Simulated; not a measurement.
## KMgSb: what symmetry allows forces and stress to be

```
K Mg Sb
1.0
     5.03932    0.05158    0.00000
     0.05158    5.12521    0.00000
     0.00000    0.00000    7.92453
K Mg Sb
2 2 2
Direct
  0.50000 0.00000 0.64149
  0.00000 0.50000 0.37729
  0.00000 0.00000 0.98637
  0.50000 0.50000 0.00802
  0.50000 0.00000 0.19084
  0.00000 0.50000 0.79600
```

Method: DFT PBE, scalar-relativistic, plane waves, PAW.

Plane waves to 420 eV, a k mesh through Γ of 6×6×4 on the computed 6-atom cell and Gaussian smearing (0.02 eV); no spin polarisation.

This distorted cell has space group P2, with 2 operations.

Task: Without a calculation: in which directions can each atom feel a force?

Result: A force must be left unchanged by every operation that keeps its atom in place, so it lies in the space that those operations leave fixed. Atoms that the group maps onto each other feel forces of one size.
| atom | site symmetry | operations at the site | equivalent to atom | allowed force (Cartesian) |
| --- | --- | --- | --- | --- |
| K1 | 2 | 2 | 1 | along (0.00, 0.00, 1.00) |
| K2 | 2 | 2 | 2 | along (0.00, 0.00, 1.00) |
| Mg3 | 2 | 2 | 3 | along (0.00, 0.00, 1.00) |
| Mg4 | 2 | 2 | 4 | along (0.00, 0.00, 1.00) |
| Sb5 | 2 | 2 | 5 | along (0.00, 0.00, 1.00) |
| Sb6 | 2 | 2 | 6 | along (0.00, 0.00, 1.00) |

That leaves 6 independent force components of 18, tied by 1 condition that the forces sum to zero, so 5 remain. A relaxation in this cell that keeps the symmetry moves the atoms in these directions alone.

Task: And the stress tensor?

Result: It must be invariant under the point group, which leaves 4 independent components: yz, xz vanish.

Task: Do the computed values obey this?

Result: Yes. Forces (eV/Å):
```
K1   0.000  0.000  0.143
K2   0.000  0.000 -0.552
Mg3  0.000  0.000  0.250
Mg4  0.000  0.000 -0.242
Sb5  0.000  0.000  0.029
Sb6  0.000  0.000  0.372
```

Stress (GPa, compression positive, xx yy zz yz xz xy): -1.73 -2.28 0.69 0.00 0.00 -0.26. The program imposes the same operations on density, forces and stress, so this confirms the analysis and is no independent test of the calculation.

Cost: the PBE single point behind this (6 atoms in its input) needed 49 s on one thread (processor not recorded). Launch command: `dft run input.yaml --threads 1 --pin off --max-ram 1331MiB --backend cpu --events-out ev --progress --plain --runs-dir out`. The program was a development build.
